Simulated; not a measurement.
## Er on a Y site in YPO4: two starts of the same cell (charge -1)

Level of theory: PBE+U (Er 6 eV), collinear spin, scalar-relativistic; plane waves to 420 eV (PAW set soft_2), k-mesh 2×2×2 shifted by half a step.

The host crystal:

```cif
data_structure
_symmetry_space_group_name_H-M 'P 1'
_symmetry_Int_Tables_number 1
_cell_length_a 5.7871
_cell_length_b 5.7871
_cell_length_c 5.7871
_cell_angle_alpha 105.879
_cell_angle_beta 105.879
_cell_angle_gamma 116.922
_cell_volume 147.28
loop_
_atom_site_label
_atom_site_type_symbol
_atom_site_fract_x
_atom_site_fract_y
_atom_site_fract_z
_atom_site_occupancy
Y1 Y 0.00000 0.00000 0.00000 1
Y2 Y 0.75000 0.25000 0.50000 1
P1 P 0.25000 0.75000 0.50000 1
P2 P 0.50000 0.50000 0.00000 1
O1 O 0.16512 0.33925 0.82587 1
O2 O 0.08925 0.76338 0.67413 1
O3 O 0.08925 0.41512 0.32587 1
O4 O 0.51338 0.33925 0.17413 1
O5 O 0.66075 0.48662 0.82587 1
O6 O 0.58488 0.91075 0.67413 1
O7 O 0.23662 0.91075 0.32587 1
O8 O 0.66075 0.83488 0.17413 1
```

The dopant sits at (0.000, 0.000, 0.000) in fractions of that cell, in a supercell of 24 atoms (matrix rows [[1,1,0],[0,1,1],[1,0,1]]). It takes 1 of 4 such atoms, so the crystal is heavily doped. Both runs start Er with the same moment, and its neighbours at different places; then the atoms relax.

```
                                    start  starting moment on Er (μB)  final moment along the start's (μB)  moment of the cell (μB)  4f electrons (Löwdin, with covalent weight)  nearest neighbours (Å)  gap on the mesh (eV)  carrier in a band of the host
 first (2.33 to 2.38 Å to the neighbours)                           3                                 1.99                     2.00                                         12.0     8 O at 2.36 to 2.45                  1.55                             no
second (2.26 to 2.35 Å to the neighbours)                           3                                 1.99                     2.00                                         12.0     8 O at 2.36 to 2.45                  1.55                             no
```

Which start ends lower?

Neither: both end within 0.01 eV, with a moment that matches Er2+ (4f12).

Caveats: open f or d shells may hold a state above the lowest; the supercell is small; the atoms kept the symmetry of the start, so a distorted state could lie lower; a known weakness of the program can leave open 4f or 5f shells on a higher state.

Run times: 7 of the runs behind this needed 1.1 to 70 s of wall time each (median 38 s), on 8 threads of Arm Neoverse V1. Among them: PBE single point (24 atoms), 1.1 s; PBE cell relaxation (12 atoms), 23 s; PBE+U relaxation (3 runs, 24 atoms), 38 to 64 s each; PBE phonon run, 70 s. Launch command: `dft run input.yaml --threads 8 --pin off --max-ram 14336MiB --backend cpu --events-out ev --progress --plain --runs-dir out`. Each time covers all that its run computed. The machines were shared, so the times are rough. The program was a development build.
